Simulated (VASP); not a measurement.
# Settings for ZrSe₂: G0W0 on PBE

ZrSe₂, P-3m1 (no. 164), 3 atoms in the cell. PBE, GW; PAW potentials Zr_sv_GW, Se_GW (PBE set). VASP 6.6.1.

Wanted: quasiparticle gap at the zone centre within 0.03 eV; correction of the gap between the band edges on the mesh within 0.03 eV.

GW scheme: G0W0; Iterations: 1.

Correction of the gap between the band edges on the mesh: the quasiparticle gap less the starting one, each between the band edges on the mesh, wherever they lie.

POSCAR:
```
ZrSe2
1.0
    3.7980000000      0.0000000000      0.0000000000
   -1.8990000000      3.2891644836      0.0000000000
    0.0000000000      0.0000000000      6.1920000000
Zr Se
1 2
Direct
    0.0000000000      0.0000000000      0.0000000000
    0.6666666667      0.3333333333      0.7500000000
    0.3333333333      0.6666666667      0.2500000000
```

The series start from Grid for exchange (PRECFOCK): Normal; Response cutoff (eV): 100; Band count (at most all that the basis holds): filled + 1.5 x plane waves under ENCUTGW; Orbital cutoff (eV): 400; k mesh: 3 3 2; Frequency points: 48; Groups of k points: 2. Each series keeps the choices made before it, and each single choice may use up half of a tolerance. Times cover all steps of a run.

## Grid for exchange (PRECFOCK)

| Grid for exchange (PRECFOCK) | Quasiparticle gap at the zone centre (eV) | Correction of the gap between the band edges on the mesh (eV) | Time (s) |
|---|---|---|---|
| Normal | 1.933 | 0.815 | 84 |
| Fast | 1.932 | 0.816 | 50 |
| Low | 1.932 | 0.816 | 48 |

Chosen: Low, the fastest of those that stay within half of the tolerance.

## Response cutoff (eV)

| Response cutoff (eV) | Quasiparticle gap at the zone centre (eV) | Correction of the gap between the band edges on the mesh (eV) | Time (s) |
|---|---|---|---|
| 50 | 1.856 | 0.711 | 26 |
| 75 | 1.881 | 0.755 | 33 |
| 100 | 1.932 | 0.816 | 48 |
| 130 | 1.972 | 0.862 | 57 |
| 160 | 1.996 | 0.890 | 80 |
| 200 (reference) | 2.010 | 0.909 | 128 |

Chosen: 200; the next looser run is off by more than half of the tolerance, so convergence isn't shown beyond this value.

## Band count (at most all that the basis holds)

| Band count (at most all that the basis holds) | Quasiparticle gap at the zone centre (eV) | Correction of the gap between the band edges on the mesh (eV) | Time (s) |
|---|---|---|---|
| filled + 0.15 x plane waves under ENCUTGW | 2.042 | 0.885 | 36 |
| filled + 0.3 x plane waves under ENCUTGW | 2.035 | 0.902 | 64 |
| filled + 0.6 x plane waves under ENCUTGW | 2.036 | 0.920 | 91 |
| filled + 1.0 x plane waves under ENCUTGW | 2.025 | 0.918 | 115 |
| filled + 1.5 x plane waves under ENCUTGW | 2.010 | 0.909 | 128 |
| filled + 2.0 x plane waves under ENCUTGW (reference) | 2.004 | 0.905 | 189 |

Chosen: filled + 1.5 x plane waves under ENCUTGW, the loosest value from which every tighter one stays within half of the tolerance.

## Orbital cutoff (eV)

| Orbital cutoff (eV) | Quasiparticle gap at the zone centre (eV) | Correction of the gap between the band edges on the mesh (eV) | Time (s) |
|---|---|---|---|
| 350 | 2.015 | 0.912 | 140 |
| 400 | 2.010 | 0.909 | 128 |
| 500 | 2.006 | 0.906 | 170 |
| 600 (reference) | 2.005 | 0.905 | 185 |

Chosen: 350.

## k mesh

| k mesh | Quasiparticle gap at the zone centre (eV) | Correction of the gap between the band edges on the mesh (eV) | Time (s) |
|---|---|---|---|
| 2 2 1 | 1.514 | 0.687 | 23 |
| 3 3 2 | 2.015 | 0.912 | 140 |
| 4 4 2 (reference) | 2.073 | 0.942 | 305 |

Chosen: 4 4 2; the next looser run is off by more than half of the tolerance, so convergence isn't shown beyond this value.

## Frequency points

| Frequency points | Quasiparticle gap at the zone centre (eV) | Correction of the gap between the band edges on the mesh (eV) | Time (s) |
|---|---|---|---|
| 8 | 1.956 | 0.887 | 729 |
| 16 | 2.122 | 0.999 | 1164 |
| 32 | 2.154 | 1.015 | 278 |
| 48 | 2.073 | 0.942 | 305 |
| 72 | 1.958 | 0.838 | 285 |
| 96 (reference) | 1.909 | 0.793 | 288 |

Chosen: 96; the next looser run is off by more than half of the tolerance, so convergence isn't shown beyond this value.

## Groups of k points

| Groups of k points | Quasiparticle gap at the zone centre (eV) | Correction of the gap between the band edges on the mesh (eV) | Time (s) |
|---|---|---|---|
| 2 | 1.909 | 0.793 | 288 |
| 4 | 1.909 | 0.793 | 297 |

Chosen: 2; no other choice that stays within half of the tolerance saves 30 % of the time.

A joint check of all choices isn't shown.

## The input

INCAR.step1:
```
  ALGO = Normal
  EDIFF = 1E-8
  ENCUT = 350
  GGA = PE
  ISMEAR = 0
  KPAR = 2
  LASPH = T
  LCHARG = F
  LREAL = F
  LWAVE = T
  NELM = 150
  PREC = Accurate
  SIGMA = 0.05
```

INCAR.step2, as INCAR.step1 but for:
```
- ALGO = Normal
- NELM = 150
+ ALGO = Exact
+ ISTART = 1
+ LOPTICS = T
+ NBANDS = 756
+ NELM = 1
```

INCAR.step3:
```
  ALGO = EVGW0
  ENCUT = 350
  ENCUTGW = 200
  GGA = PE
  ISMEAR = 0
  ISTART = 1
  KPAR = 2
  LASPH = T
  LCHARG = F
  LREAL = F
  LWAVE = F
  NBANDS = 756
  NBANDSGW = 16
  NELMGW = 1
  NOMEGA = 96
  PREC = Accurate
  PRECFOCK = Low
  SIGMA = 0.05
```

KPOINTS:
```
Automatic mesh
0
Gamma
  4 4 2
  0 0 0
```

Commands (each step's output is kept before the next begins):
```
cat potpaw_PBE.64/Zr_sv_GW/POTCAR potpaw_PBE.64/Se_GW/POTCAR > POTCAR
cp INCAR.step1 INCAR
mpirun -np 4 vasp_std > vasp.out
cp INCAR.step2 INCAR
mpirun -np 4 vasp_std > vasp.out
cp INCAR.step3 INCAR
mpirun -np 4 vasp_std > vasp.out
```

The chosen input took VASP 6.6.1 288 s on 4 cores (Intel Xeon Platinum 8488C (Sapphire Rapids)), a shared host.

## An input that fails: NBANDS above the file's

It runs to its end, but against the unchanged starting input it is off by 2.842 eV in the quasiparticle gap at the zone centre, 2.848 eV in the correction of the gap between the band edges on the mesh.

Changes against the starting input:
```
(step 3)
- NBANDS = 272
+ NBANDS = 408
```
